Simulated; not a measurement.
## Which way does HgO + MgSe ⇌ HgSe + MgO run?

Plane-wave DFT with scalar-relativistic PAW potentials, cutoff 500 eV, Γ-centred meshes chosen by cell and gap, Gaussian smearing with energies taken to zero width. Every cell was relaxed (cell and atoms) in a run of its own, within the symmetry of its start. Functional: r2SCAN.

Total energies hold large constants for each element; a whole number of eV per atom of each element is taken off below, which cancels in a balanced reaction.

| compound | lowest structure computed | structures tried | V (Å³/atom) | gap on mesh (eV) | E (eV per formula unit, common shift removed) |
| --- | --- | --- | --- | --- | --- |
| HgO | P3_121 | 3 | 16.78 | 1.74 | -0.6041 |
| MgSe | P6_3mc | 2 | 26.30 | 3.34 | -3.4785 |
| HgSe | F-43m | 2 | 29.54 | 0.00 | -0.4595 |
| MgO | Fm-3m | 4 | 9.29 | 5.68 | -6.3350 |

**Question.** Work out the reaction energy at 0 K.

**Answer.** ΔE = E(HgSe) + E(MgO) − E(HgO) − E(MgSe) = -2.712 eV, or -262 kJ per mole of reaction (-678 meV/atom). The right side is lower: Hg takes Se and Mg takes O. Pauling's electronegativities (Mg 1.31, Hg 2.0; O 3.44, Se 2.55) would pair Mg with O, the most ionic bond; the result follows that. All four are computed as solids; where they are solids at ordinary conditions entropy changes little. A lower structure that wasn't tried would shift the value, and mixed crystals may lie lower than either side. This functional puts HgO lowest in P3_121, which isn't its usual phase at room temperature. This functional puts MgSe lowest in P6_3mc, which isn't its usual phase at room temperature.

Spin-orbit coupling is left out, which matters for the bands of heavy elements.

Time and hardware: 4 timed runs behind this (r2SCAN cell relaxation; inputs of 2 to 6 atoms) took 3 to 43 s of wall time each, on 1 to 8 threads of various AMD EPYC and Intel Xeon processors. Launch command of the longest: `dft run input.yaml --threads 2 --pin off --max-ram 5120MiB --backend cpu --events-out ev --progress --plain --runs-dir out`. The hosts were shared, and the program was a development build.
